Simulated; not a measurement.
Level of theory: DFT PBE, scalar-relativistic, plane waves, PAW. Settings: cutoff 420 eV, Γ-centred meshes spaced at most about 0.3 Å⁻¹, and about 0.25 Å⁻¹ or finer for metals (2π included), Gaussian smearing. No spin polarisation.

These are static total energies at zero pressure.

Two relaxed structures of Ca2Bi:

A.

```xyz
6
Lattice="-2.4315 2.4315 8.5155 2.4315 -2.4315 8.5155 2.4315 2.4315 -8.5155" Properties=species:S:1:pos:R:3 pbc="T T T"
Ca    0.0000    2.4315    0.0000
Ca    2.4315    0.0000    0.0000
Ca    0.0000    0.0000    5.5568
Ca    0.0000    0.0000   11.4742
Bi    0.0000    0.0000    2.3247
Bi    0.0000    0.0000   14.7062
```

B.

```xyz
6
Lattice="4.8469 0.0000 0.0000 0.0000 4.8469 0.0000 0.0000 0.0000 8.5938" Properties=species:S:1:pos:R:3 pbc="T T T"
Ca    0.0000    0.0000    0.0000
Ca    2.4234    2.4234    0.0000
Ca    0.0000    2.4234    3.0469
Ca    2.4234    0.0000    5.5469
Bi    0.0000    2.4234    6.3166
Bi    2.4234    0.0000    2.2772
```

Task: Which form is favoured at zero pressure, and by what margin per atom?

Result: A is lower, by 96 meV/atom. A has space group I4/mmm (No. 139), 33.6 Å³/atom and no gap on its mesh; B has the Cu2Sb type, space group P4/nmm (No. 129), 33.6 Å³/atom and no gap. Counting all near atoms (those within 1.25 times the shortest distance at each site; a plus sign parts nearer from farther groups; a slash parts the counts of unlike sites), A has Ca 9/8+4, Bi 9 and B has Ca 5+4/8+4, Bi 9. In A, around Ca on a site of symmetry mmm lie 4 Bi at 3.36 Å, 4 Ca at 3.44 Å and 4 Ca at 3.83 Å; Ca on a site of symmetry 4mm is surrounded by 1 Bi at 3.23 Å, 4 Bi at 3.50 Å and 4 Ca at 3.83 Å; around Bi lie 9 Ca at 3.23–3.50 Å. In B, Ca on a site of symmetry -4m2 has 4 Bi at 3.33 Å, 4 Ca at 3.43 Å and 4 Ca at 3.89 Å; Ca on a site of symmetry 4mm has 1 Bi at 3.27 Å, 4 Bi at 3.51 Å, 4 Ca at 3.89 Å and 4 Ca at 4.24 Å; Bi has 9 Ca at 3.27–3.51 Å. Origin: A, reached from a cell as deposited in COD, among other starts; B, invented.

Spin–orbit coupling, which can matter for Bi, is left out. Cells relaxed within their symmetry can be saddle points.
